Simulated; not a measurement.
Zr2Cu: levels along high-symmetry lines

```
Zr Cu
1.0
    -1.61084    1.61084    5.58908
     1.61084   -1.61084    5.58908
     1.61084    1.61084   -5.58908
Zr Cu
2 1
Direct
  0.34627 0.34627 0.00000
  0.65373 0.65373 0.00000
  0.00000 0.00000 0.00000
```

Atom numbers follow the list: Zr1, Zr2, Cu3.

Structure from Materials Project entry mp-193 (possibly hypothetical), not relaxed further.

Spin polarisation is left out, and whether a magnetic state lies lower isn't shown here.

Method: DFT, r2SCAN, all-electron LAPW, scalar-relativistic.

Sampling and basis: a Γ-centred 16×16×16 k mesh, Fermi–Dirac smearing of 0.08 eV, basis error target 1 meV/atom, no spin polarisation.

Points in fractions of the reciprocal vectors of this cell: Γ (0, 0, 0), X (0, 0, 0.5), P (0.25, 0.25, 0.25), N (0, 0.5, 0), M (0.5, 0.5, -0.5), S (0.271, 0.729, -0.271), S0 (-0.271, 0.271, 0.271). The path joins them by straight lines in the order Γ–X–P–N–Γ–M–S–S0–Γ; legs that retrace an earlier one aren't tabulated. Energies are in eV from the Fermi level.

(1) List the levels at P between -8 and 3 eV.

(2) List the levels at X between -8 and 3 eV.

(3) List the levels at S between -8 and 3 eV.

(4) What is the band gap?

## Answers

(1) -4.17, -4.01, -3.64 (×2), -2.79, -2.58, -2.11, -2.02 (×2), 0.50 (×2), 2.15.

(2) -4.31, -3.82, -3.67, -3.60, -2.79, -2.61, -2.41, -2.12, -1.19, -0.76, 1.61, 1.75.

(3) -4.74, -3.94, -3.42, -3.38, -3.30, -3.15, -2.03, -1.54, -0.27, 0.35, 0.36, 1.15, 1.29, 1.83.

(4) none: with an odd electron count and no spin polarisation the bands can't all be full, a metal in this set-up (spin order or a larger cell could open a gap).

Run time: the run behind this (3 atoms in its input) took 3.6 min (wall time) on one thread (processor not recorded). The command was `dft run input.yaml --threads 1 --pin off --max-ram 4096MiB --backend cpu --events-out ev --progress --plain --runs-dir out`. The program was a development build.
